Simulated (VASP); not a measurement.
# CuI (P4/nmm) in VASP: a series of runs

The runs below take CuI through single point, with PBE.

Program: VASP 6.6.1. These are calculated values, not measurements. Logs are shortened: lines on timing, memory, paths and dates and some standing lists are left out, and cuts for length are marked.

**1. The crystal as given**

The structure is tetragonal, space group P4/nmm (No. 129). Conventional cell: a = 4.090 Å, b = 4.090 Å, c = 6.551 Å, α = 90.00°, β = 90.00°, γ = 90.00°. Around I (site symmetry 4mm) lie 4 Cu at 2.65 Å. Cu (site symmetry -4m2) has 4 I at 2.65 Å and 4 Cu at 2.89 Å as nearest neighbours.

Measurements of this composition are mostly on another form, of space group No. 216.

**2. Single point, PBE**

The input, INCAR:

```
SYSTEM = CuI
PREC     = Normal         ! precision mode
ENCUT    = 460            ! plane-wave cutoff, eV
EDIFF    = 1E-4           ! SCF threshold, eV
ISMEAR   = 0              ! smearing method
SIGMA    = 0.05           ! smearing width, eV
LREAL    = Auto         
LASPH    = .True.         ! aspherical terms in the spheres
NELM     = 100            ! most SCF steps
ALGO     = Normal         ! electronic algorithm
ISIF     = 2              ! what is computed and relaxed
LWAVE    = .False.        ! write WAVECAR
LCHARG   = .False.        ! write CHGCAR
GGA      = PE             ! functional
NBANDS   = 26             ! bands
ADDGRID  = .False.
```

The input, KPOINTS:

```
Automatic mesh
0
Gamma
  3 3 2
  0 0 0
```

The input, POSCAR:

```
CuI
1.0
    4.0901961900      0.0000000000      0.0000000000
    0.0000000000      4.0901961900      0.0000000000
    0.0000000000      0.0000000000      6.5514580400
I Cu
2 2
Direct
    0.0121840000      0.4757450000      0.7465020000
    0.5096310000     -0.0232460000      0.2621510000
    0.0134950000     -0.0089700000     -0.0003610000
    0.4915550000      0.5177940000      0.0062190000
```

Potentials or basis: VASP PAW PBE potentials, release 64 (I, Cu).

Run with:

```sh
> cat potpaw_PBE.64/I/POTCAR potpaw_PBE.64/Cu/POTCAR > POTCAR
> mpirun -np 1 vasp_std > vasp.out
```

OUTCAR:

```text
SYSTEM = CuI
   PREC = Normal
   ENCUT = 460
   EDIFF = 1E-4
   ISMEAR = 0
   LREAL = Auto
   LASPH = .True.
   NELM = 100
   ISIF = 2
   GGA = PE

 Found     10 irreducible k-points:

 Following reciprocal coordinates:
            Coordinates               Weight
  0.000000  0.000000  0.000000      1.000000
  0.333333  0.000000  0.000000      2.000000
  0.000000  0.333333  0.000000      2.000000
  0.333333  0.333333  0.000000      2.000000
 -0.333333  0.333333  0.000000      2.000000
  0.000000  0.000000  0.500000      1.000000
   k-points           NKPTS =     10   k-points in BZ     NKDIM =     10   number of bands    NBANDS=     26
   number of dos      NEDOS =    301   number of ions     NIONS =      4
   total plane-waves  NPLWV =  20736
   dimension x,y,z NGX =    24 NGY =   24 NGZ =   36
   dimension x,y,z NGXF=    48 NGYF=   48 NGZF=   72
   ions per type =               2   2
   NGX,Y,Z   is equivalent  to a cutoff of   9.75,  9.75,  9.14 a.u.
   NGXF,Y,Z  is equivalent  to a cutoff of  19.51, 19.51, 18.27 a.u.
 SYSTEM =  CuI
   PREC   = normal    normal or accurate (medium, high low for compatibility)
   ISTART =      0    job   : 0-new  1-cont  2-samecut
   ICHARG =      2    charge: 1-file 2-atom 10-const
   ISPIN  =      1    spin polarized calculation?
   LNONCOLLINEAR =      F non collinear calculations
   LSORBIT =      F    spin-orbit coupling
   LASPH  =      T    aspherical Exc in radial PAW
   ENCUT  =  460.0 eV  33.81 Ry    5.81 a.u.   7.15  7.15 11.46*2*pi/ulx,y,z
   NELM   =    100;   NELMIN=  2; NELMDL= -5     # of ELM steps
   EDIFF  = 0.1E-03   stopping-criterion for ELM
   LREAL  =      T    real-space projection
   EDIFFG = 0.1E-02   stopping-criterion for IOM
   NSW    =      0    number of steps for IOM
   IBRION =     -1    ionic relax: 0-MD 1-quasi-New 2-CG
   NFREE  =      0    steps in history (QN), initial steepest desc. (CG)
   ISIF   =      2    stress and relaxation
   ISYM   =      2    0-nonsym 1-usesym 2-fastsym
   POTIM  = 0.5000    time-step for ionic-motion
   TEBEG  =    0.0;   TEEND  =   0.0 temperature during run
   PSTRESS=    0.0 pullay stress
   NELECT =      36.0000    total number of electrons
   NUPDOWN=      -1.0000    fix difference up-down
   EMIN   =  10.00;   EMAX   =-10.00  energy-range for DOS
   EFERMI =   0.00;   METHOD = LEGACY
   ISMEAR =     0;   SIGMA  =   0.05  broadening in eV -4-tet -1-fermi 0-gaus
   EFERMI_NEDOS =   21; number of points for ismear=-14 and -15
   IALGO  =     38    algorithm
   IMIX   =      4    mixing-type and parameters
     AMIX     =   0.40;   BMIX     =  1.00
     AMIX_MAG =   1.60;   BMIX_MAG =  1.00
  volume/ion in A,a.u.               =      27.40       184.91
  Fermi-wavevector in a.u.,A,eV,Ry     =   1.129536  2.134514 17.359028  1.275853
  Thomas-Fermi vector in A             =   2.266230
   LORBIT       =      0    0 simple, 1 ext, 2 COOP (PROOUT), +10 PAW based schemes
   GGA     = PE    functional components
   LHFCALC =     F    Hartree Fock is set to
   AEXX    =    0.0000 exact exchange contribution
   IVDW    =     0    specifies the selected vdW correction
   LEPSILON=     F    determine dielectric tensor
   LRPA    =     F    only Hartree local field effects (RPA)
 non-spin polarized calculation
 Gauss-broadening in eV      SIGMA  =   0.05
  energy-cutoff  :      460.00
  volume of cell :      109.60
 maximum number of plane-waves:      2466
   NGX = 15   NGY = 15   NGZ = 23

 number of electron      35.9999948 magnetization

 Free energy of the ion-electron system (eV)
  ---------------------------------------------------
  ext. energy  EPLUGINS =         0.00000000
  ---------------------------------------------------
  free energy    TOTEN  =       -10.91072767 eV

  energy without entropy =      -10.91072767  energy(sigma->0) =      -10.91072767

 E-fermi :   4.6783     XC(G=0):  -8.9685

 val. band max:        4.4063945429   @ k =   0.0000   0.0000   0.0000
 cond. band min:       6.0727271342   @ k =   0.0000   0.0000   0.0000
 fundamental gap:      1.6663325913
 Fermi energy:         4.6783006911

 k-point     1 :       0.0000    0.0000    0.0000
  band No.  band energies     occupation
      1      -9.4551      2.00000
      2      -8.7674      2.00000
      3      -1.3535      2.00000
      4       0.6285      2.00000
      5       0.8416      2.00000
      6       0.8891      2.00000
      7       1.1138      2.00000
      8       1.2302      2.00000
      9       1.7865      2.00000
     10       2.4348      2.00000
     11       2.5768      2.00000
     12       2.8918      2.00000
     13       3.0225      2.00000
     14       3.0823      2.00000
     15       3.2421      2.00000
     16       3.6301      2.00000
     17       4.3807      2.00000
     18       4.4064      2.00000
     19       6.0727      0.00000
     20       7.4621      0.00000
     21       7.7551      0.00000
     22       9.4023      0.00000
     23       9.4979      0.00000
     24       9.5284      0.00000
     25      12.8405      0.00000
     26      13.1621      0.00000

 k-point     2 :       0.3333    0.0000    0.0000
  band No.  band energies     occupation
      1      -9.1050      2.00000
      2      -8.7331      2.00000
      3      -0.7863      2.00000
      4      -0.2834      2.00000
      5       0.0118      2.00000
      6       0.6325      2.00000
      7       0.9533      2.00000
      8       1.1237      2.00000
      9       2.0424      2.00000
     10       2.3811      2.00000
     11       2.4316      2.00000
     12       2.6076      2.00000
     13       2.6514      2.00000
     14       2.7263      2.00000
     15       3.3883      2.00000
     16       3.4610      2.00000
     17       3.6593      2.00000
     18       4.2199      2.00000
     19       7.6712      0.00000
     20       7.8319      0.00000
     21       8.5746      0.00000
     22      10.1499      0.00000
     23      10.3350      0.00000
     24      11.1424      0.00000
     25      11.4387      0.00000
     26      11.8359      0.00000

 k-point     3 :       0.0000    0.3333    0.0000
  band No.  band energies     occupation
      1      -9.1021      2.00000
      2      -8.7303      2.00000
      3      -0.7971      2.00000
      4      -0.3287      2.00000
      5      -0.0069      2.00000
      6       0.6596      2.00000
      7       0.9821      2.00000
      8       1.1802      2.00000
      9       2.0796      2.00000
     10       2.3619      2.00000
     11       2.4003      2.00000
     12       2.5971      2.00000
     13       2.6564      2.00000
     14       2.7266      2.00000
     15       3.3768      2.00000
     16       3.4480      2.00000
     17       3.6023      2.00000
     18       4.2119      2.00000
     19       7.6560      0.00000
     20       7.8711      0.00000
     21       8.6731      0.00000
     22      10.1579      0.00000
     23      10.3353      0.00000
     24      11.1386      0.00000
     25      11.4202      0.00000
     26      11.7784      0.00000

 k-point     4 :       0.3333    0.3333    0.0000
  band No.  band energies     occupation
      1      -8.8191      2.00000
      2      -8.6192      2.00000
      3      -0.7590      2.00000
      4      -0.6279      2.00000
      5       0.1512      2.00000
      6       0.6495      2.00000
      7       0.7907      2.00000
      8       0.8353      2.00000
      9       2.1077      2.00000
     10       2.2192      2.00000
     11       2.2459      2.00000
     12       2.3154      2.00000
     13       2.6460      2.00000
     14       2.7278      2.00000
     15       3.1403      2.00000
     16       3.2266      2.00000
     17       3.3607      2.00000
     18       3.4776      2.00000
     19       7.3256      0.00000
     20       7.8203      0.00000
     21       8.1664      0.00000
     22       8.2670      0.00000
     23      11.8884      0.00000
     24      12.4707      0.00000
     25      12.5534      0.00000
     26      12.7603      0.00000

 k-point     5 :      -0.3333    0.3333    0.0000
  band No.  band energies     occupation
      1      -8.8212      2.00000
      2      -8.6169      2.00000
      3      -0.7555      2.00000
      4      -0.6390      2.00000
      5       0.1709      2.00000
      6       0.6189      2.00000
      7       0.7614      2.00000
      8       0.8926      2.00000
      9       2.1093      2.00000
     10       2.2025      2.00000
     11       2.2366      2.00000
     12       2.3518      2.00000
     13       2.6382      2.00000
     14       2.7109      2.00000
     15       3.1271      2.00000
     16       3.2539      2.00000
     17       3.3323      2.00000
     18       3.4915      2.00000
     19       7.3273      0.00000
     20       7.8423      0.00000
     21       8.1754      0.00000
     22       8.2263      0.00000
     23      11.8966      0.00000
     24      12.4878      0.00000
     25      12.5698      0.00000
     26      12.7723      0.00000

 k-point     6 :       0.0000    0.0000    0.5000
  band No.  band energies     occupation
      1      -9.2736      2.00000
      2      -8.9926      2.00000
      3      -0.7045      2.00000
      4      -0.0431      2.00000
      5       0.7318      2.00000
      6       0.7735      2.00000
      7       1.2659      2.00000
      8       1.3935      2.00000
      9       1.7861      2.00000
     10       2.5227      2.00000
     11       2.5859      2.00000
     12       2.8921      2.00000
     13       3.0535      2.00000
     14       3.0930      2.00000
     15       3.1730      2.00000
     16       3.2434      2.00000
     17       4.1052      2.00000
     18       4.1265      2.00000
     19       7.6412      0.00000
     20       7.7130      0.00000
     21       7.9233      0.00000
     22       8.8920      0.00000
     23      10.1083      0.00000
     24      10.1804      0.00000
     25      10.4795      0.00000
     26      11.8544      0.00000

 [... further k-points ...]

------------------------ aborting loop because EDIFF is reached ----------------------------------------

  FORCE on cell =-STRESS in cart. coord.  units (eV):
  Direction    XX          YY          ZZ          XY          YZ          ZX
  --------------------------------------------------------------------------------------
  -------------------------------------------------------------------------------------
  Total        0.8967934      1.4477087      0.8626679      0.0021362      0.4575638      0.3935330
  in kB       13.1092168     21.1624300     12.6103741      0.0312273      6.6886123      5.7526170
  external PRESSURE =      15.6273403 kB  Pullay stress =       0.0000000 kB

 VOLUME and BASIS-vectors are now :
 -----------------------------------------------------------------------------
  energy-cutoff  :      460.00
  volume of cell :      109.60
      direct lattice vectors                 reciprocal lattice vectors
     4.090196190  0.000000000  0.000000000     0.244487050  0.000000000  0.000000000
     0.000000000  4.090196190  0.000000000     0.000000000  0.244487050  0.000000000
     0.000000000  0.000000000  6.551458040     0.000000000  0.000000000  0.152637778

 POSITION                                       TOTAL-FORCE (eV/Angst)
 -----------------------------------------------------------------------------------
      0.04983      1.94589      4.89068        -0.166500      0.016750     -0.220484
      2.08449      3.99512      1.71747         0.118241      0.328169      0.262362
      0.05520      4.05351      6.54909        -0.055515     -0.069337      0.110385
      2.01056      2.11788      0.04074         0.103774     -0.275582     -0.152263
 -----------------------------------------------------------------------------------
    total drift:                                0.037591     -0.025013     -0.002527

  FREE ENERGIE OF THE ION-ELECTRON SYSTEM (eV)
  ---------------------------------------------------
  free  energy   TOTEN  =       -10.9107276690 eV

  energy  without entropy=      -10.9107276690  energy(sigma->0) =      -10.91072767
```

Run time: 10 s. Hardware: 1 thread of AMD EPYC 9R45 (Zen 5), shared host; peak memory 0.13 GiB.

These settings aren't checked as converged: the numbers below hold their error.

What came out:

- Free energy: -10.9107 eV
- Pressure: 1.6 GPa
- Largest force: 0.436 eV/Å
- Band gap on the k mesh: 1.67 eV, direct

Caveat: the k mesh is coarse (spacing up to 0.51 Å⁻¹), so the values aren't converged; spin-orbit coupling is left out, which moves the levels of the heavy elements.

**3. Single point, PBE**

The input, INCAR:

```
SYSTEM = CuI
PREC     = Accurate       ! precision mode
ENCUT    = 520            ! plane-wave cutoff, eV
EDIFF    = 1E-6           ! SCF threshold, eV
ISMEAR   = 0              ! smearing method
SIGMA    = 0.05           ! smearing width, eV
LREAL    = .False.        ! projectors in reciprocal space
LASPH    = .True.         ! aspherical terms in the spheres
NELM     = 100            ! most SCF steps
ALGO     = Normal         ! electronic algorithm
ISIF     = 2              ! what is computed and relaxed
LWAVE    = .False.        ! write WAVECAR
LCHARG   = .False.        ! write CHGCAR
GGA      = PE             ! functional
NBANDS   = 26             ! bands
ADDGRID  = .False.
```

KPOINTS is that of step 2.

The input, POSCAR:

```
CuI
1.0
    4.0901961900      0.0000000000      0.0000000000
    0.0000000000      4.0901961900      0.0000000000
    0.0000000000      0.0000000000      6.5514580400
I Cu
2 2
Direct
    0.0000000000      0.5000000000      0.7430343600
    0.5000000000      0.0000000000      0.2569656400
    0.0000000000      0.0000000000      0.0000000000
    0.5000000000      0.5000000000      0.0000000000
```

Potentials or basis: VASP PAW PBE potentials, release 64 (I, Cu).

Run with:

```sh
> cat potpaw_PBE.64/I/POTCAR potpaw_PBE.64/Cu/POTCAR > POTCAR
> mpirun -np 1 vasp_std > vasp.out
```

Wall time 14 s (1 thread of AMD EPYC 9R45 (Zen 5), shared host); peak memory 0.17 GiB.

The run converged, but some of its settings lie outside the range that counts as converged, so its numbers aren't taken as properties of the crystal.

What came out:

- Free energy: -10.9384 eV
- Pressure: 1.9 GPa
- Largest force: 0.199 eV/Å
- Band gap on the k mesh: 1.62 eV, direct

Caveat: the k mesh is coarse (spacing up to 0.51 Å⁻¹), so the values aren't converged; spin-orbit coupling is left out, which moves the levels of the heavy elements; this functional lacks dispersion, which binds the layers, so the pressure and a relaxed spacing across them are unreliable.

**4. Single point, PBE**

INCAR is that of step 3.

KPOINTS is that of step 3.

The input, POSCAR:

```
CuI
1.0
    4.0901961900      0.0000000000      0.0000000000
    0.0000000000      4.0901961900      0.0000000000
    0.0000000000      0.0000000000      6.5514580400
I Cu
2 2
Direct
    0.0121840000      0.4757450000      0.7465020000
    0.5096310000     -0.0232460000      0.2621510000
    0.0134950000     -0.0089700000     -0.0003610000
    0.4915550000      0.5177940000      0.0062190000
```

Run with:

```sh
> cat potpaw_PBE.64/I/POTCAR potpaw_PBE.64/Cu/POTCAR > POTCAR
> mpirun -np 1 vasp_std > vasp.out
```

It took 17 s on 1 thread of AMD EPYC 9R45 (Zen 5), shared host; peak memory 0.17 GiB.

These settings aren't checked as converged: the numbers below hold their error.

Results:

* Free energy: -10.9088 eV
* Pressure: 2.0 GPa
* Largest force: 0.430 eV/Å
* Band gap on the k mesh: 1.67 eV, direct

Caveat: the k mesh is coarse (spacing up to 0.51 Å⁻¹), so the values aren't converged; spin-orbit coupling is left out, which moves the levels of the heavy elements.
